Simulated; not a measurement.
# Na in YCBr

Method: DFT PBE+D3(BJ), scalar-relativistic, plane waves, PAW.

Settings: cutoff 420 eV, Γ-centred mesh 10×10×4 on the computed 6-atom cell, Gaussian smearing of 0.10 eV; no spin polarisation for the host; each changed cell takes a mesh and smearing chosen by its own gap and starts from the host's moments or customary ones, or runs without spin. Cells and atoms are relaxed to the nearest stationary point that keeps the symmetry of their start (forces under 0.02 to 0.04 eV/Å, stress under 0.1 to 0.2 GPa); energies are at zero smearing, without zero-point or thermal terms.

Relaxed host (gap on the mesh 0 eV):

```yaml
crystal:
  lattice:
    - [3.45725, -1.87700, -0.00246]
    - [3.45725, 1.87700, -0.00246]
    - [-1.64251, 0.00000, 9.81641]
  atoms:
    - { symbol: Y, position: [0.58861, 0.58861, 0.85105] }
    - { symbol: Y, position: [0.41139, 0.41139, 0.14895] }
    - { symbol: C, position: [0.91184, 0.91184, 0.96106] }
    - { symbol: C, position: [0.08816, 0.08816, 0.03894] }
    - { symbol: Br, position: [0.20152, 0.20152, 0.65989] }
    - { symbol: Br, position: [0.79848, 0.79848, 0.34011] }
```

Cases: (1) 1 Na in a 1×1×1 repeat of the cell, at (0.500 0.500 0.500) in fractions of that repeat, 2.69 Å from the nearest atom of the relaxed host.

The table gives the energy per Na taken from Na metal (negative: uptake is favourable), the mean voltage, the swelling and the final surroundings.

```json
{"case": "1", "formula": "NaY2C2Br2", "energy per Na (eV)": "-0.52", "mean voltage (V)": "0.52", "ΔV (%)": "+14.5", "principal strains (%)": "+13.0 +2.9 -1.5", "nearest host atoms of the first Na": "6 (Br) from 2.90 Å", "gap (eV)": "0"}
```

Each ion keeps what symmetry its start has, so a lower place off a symmetric site can be missed, above all for H.

Voltages count 1 electron per Na and hold for the ions inside the host, not for its break-up into other phases.

Relaxed structure of case 1:

```
CELL_PARAMETERS angstrom
3.73747 -1.84841 0.16931
3.73747 1.84841 0.16931
-1.27224 0.00000 10.50043
ATOMIC_POSITIONS crystal
Y 0.62882 0.62882 0.88383
Y 0.37118 0.37118 0.11617
C 0.91730 0.91730 0.96673
C 0.08270 0.08270 0.03327
Br 0.20335 0.20335 0.66669
Br 0.79665 0.79665 0.33331
Na 0.50000 0.50000 0.50000
```

In NaY2C2Br2 a bond of the host changes by more than 0.6 Å or the volume by a third: the framework has rearranged or swollen or shrunk strongly, and the figure may no longer describe a topotactic step.

Cost: 2 runs of about 7.7 core-minutes in all, on Arm Neoverse V1 (shared hosts).